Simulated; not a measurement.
# SnP: squeezing one contact

An exercise on one series of results from a longer session: the logs are not shown, and one member is left open.

Program: an electronic-structure code. Level of theory: DFT PBEsol, with the methods named in each step. These are calculated values, not measurements.

### Starting point

Symmetry: I4mm, No. 107, tetragonal system. Conventional cell: a = 3.831 Å, b = 3.831 Å, c = 5.963 Å, α = 90.00°, β = 90.00°, γ = 90.00°. Sn (site symmetry 4mm) has 5 P at 2.55 to 2.74 Å in its first shell of neighbours. Around P (site symmetry 4mm) lie 5 Sn at 2.55 to 2.74 Å.

Structure file:

```xyz
2
Lattice="-1.9155 1.9155 2.9815 1.9155 -1.9155 2.9815 1.9155 1.9155 -2.9815" Properties=species:S:1:pos:R:3 pbc="T T T"
Sn    0.0000    0.0000    0.0000
P     0.0000    0.0000    2.5522
```

Atoms are numbered in the order of the input: Sn1, P2.

The first run:

File input.yaml:

```yaml
crystal:
  lattice:
    - [-1.9155, 1.9155, 2.9815]
    - [1.9155, -1.9155, 2.9815]
    - [1.9155, 1.9155, -2.9815]
  atoms:
    - { symbol: Sn, position: [0.0, 0.0, 0.0] }
    - { symbol: P, position: [0.428, 0.428, 0.0] }
kpoints:
  mp_grid: { grid: [11, 11, 11] }
scf:
  occupations: { method: fermi_dirac, width: 0.05 }
hamiltonian:
  xc: pbesol
  pseudopotentials: { kind: paw }
output:
  forces: true
  stress: true
  eigenvalues: true
  populations: true
  write_density: true
  write_potential: true
  elf: true
  volumetric_format: npy
```

Started as:

```sh
$ dft run input.yaml --threads 1 --pin off --max-ram 2048MiB --backend cpu --events-out ev --progress --plain --runs-dir out
```

Among the steps run: Shortest bond scaled by 1, PAW; Shortest bond scaled by 0.94, PAW; Shortest bond scaled by 0.82, PAW; Shortest bond scaled by 0.7, PAW; Shortest bond scaled by 0.64, PAW; Shortest bond scaled by 0.64, PAW (level accurate).

One of the session's tables, all rows but one given; the rest of the session is left out.

| method | length (Å) | F from the given length (eV/cell) | force along the bond (eV/Å) | pressure (GPa) | largest force (eV/Å) |
| --- | --- | --- | --- | --- | --- |
| PAW | 1.633 | 11.740 | 45.042 | 87.99 | 45.042 |
| PAW | 1.787 | ? | ? | ? | ? |
| PAW | 2.093 | 1.574 | 8.437 | 16.42 | 8.437 |
| PAW | 2.399 | 0.155 | 1.828 | 2.62 | 1.828 |
| PAW | 2.552 | 0.000 | 0.356 | -0.04 | 0.356 |
| PAW (level accurate) | 1.633 | – | 44.776 | 87.45 | 44.776 |

Estimate the missing values for PAW, 1.787.

**Answer.** F from the given length (eV/cell): 6.408; force along the bond (eV/Å): 26.180; pressure (GPa): 53.45; largest force (eV/Å): 26.180.

Run times: 6 timed runs behind this (inputs of 2 atoms) took 4.9 to 13 s of wall time each (median 5.4 s), on one thread of Intel Xeon 6975P-C (Granite Rapids). The hosts were shared, and the program was a development build.
